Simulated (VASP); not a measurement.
A run of VASP 6.6.1 is set up as follows.

File INCAR:

```
SYSTEM = InRh
  ALGO = Normal
  EDIFF = 1E-6
  EDIFFG = -0.005
  ENCUT = 600
  GGA = PE
  IBRION = 2
  ISIF = 3
  ISMEAR = 0
  LASPH = .True.
  LCHARG = .False.
  LREAL = .False.
  LWAVE = .False.
  NELM = 100
  NSW = 100
  PREC = Accurate
  SIGMA = 0.1
```

The input KPOINTS:

```
k-points
0
Gamma
  14 14 14
  0 0 0
```

Contents of POSCAR:

```
InRh
1.0
    3.1960000000      0.0000000000      0.0000000000
    0.0000000000      3.1960000000      0.0000000000
    0.0000000000      0.0000000000      3.1960000000
In Rh
1 1
Direct
    0.5000000000      0.5000000000      0.5000000000
    0.0000000000      0.0000000000      0.0000000000
```

Potentials or basis: VASP PAW PBE potentials, release 64 (In_d, Rh_pv).

Command:

```bash
$ cat potpaw_PBE.64/In_d/POTCAR potpaw_PBE.64/Rh_pv/POTCAR > POTCAR
$ mpirun -np 1 vasp_std > vasp.out
```

Question: What does it give for the relaxed cell?

Answer: a = 3.237 Å, b = 3.237 Å, c = 3.237 Å, α = 90.00°, β = 90.00°, γ = 90.00°.

Question: What does it give for the space group after relaxing (to 0.05 Å)?

Answer: Pm-3m (No. 221).

Question: What does it give for the relaxed volume?

Answer: 16.97 Å³/atom.

Final structure:
```cif
data_structure
_symmetry_space_group_name_H-M 'P 1'
_symmetry_Int_Tables_number 1
_cell_length_a 3.2374
_cell_length_b 3.2374
_cell_length_c 3.2374
_cell_angle_alpha 90.000
_cell_angle_beta 90.000
_cell_angle_gamma 90.000
_cell_volume 33.93
loop_
_atom_site_label
_atom_site_type_symbol
_atom_site_fract_x
_atom_site_fract_y
_atom_site_fract_z
_atom_site_occupancy
In1 In 0.50000 0.50000 0.50000 1
Rh1 Rh 0.00000 0.00000 0.00000 1
```

PBE usually gives volumes a little too large and moduli too small. Zero-point motion and thermal expansion aren't in these numbers.

Time and hardware: the PBE cell relaxation behind this (2 atoms in its input) took 3 min (wall time) on one MPI rank of Intel Xeon Platinum 8259CL (Skylake/Cascade Lake). The host was shared, so the time is rough.
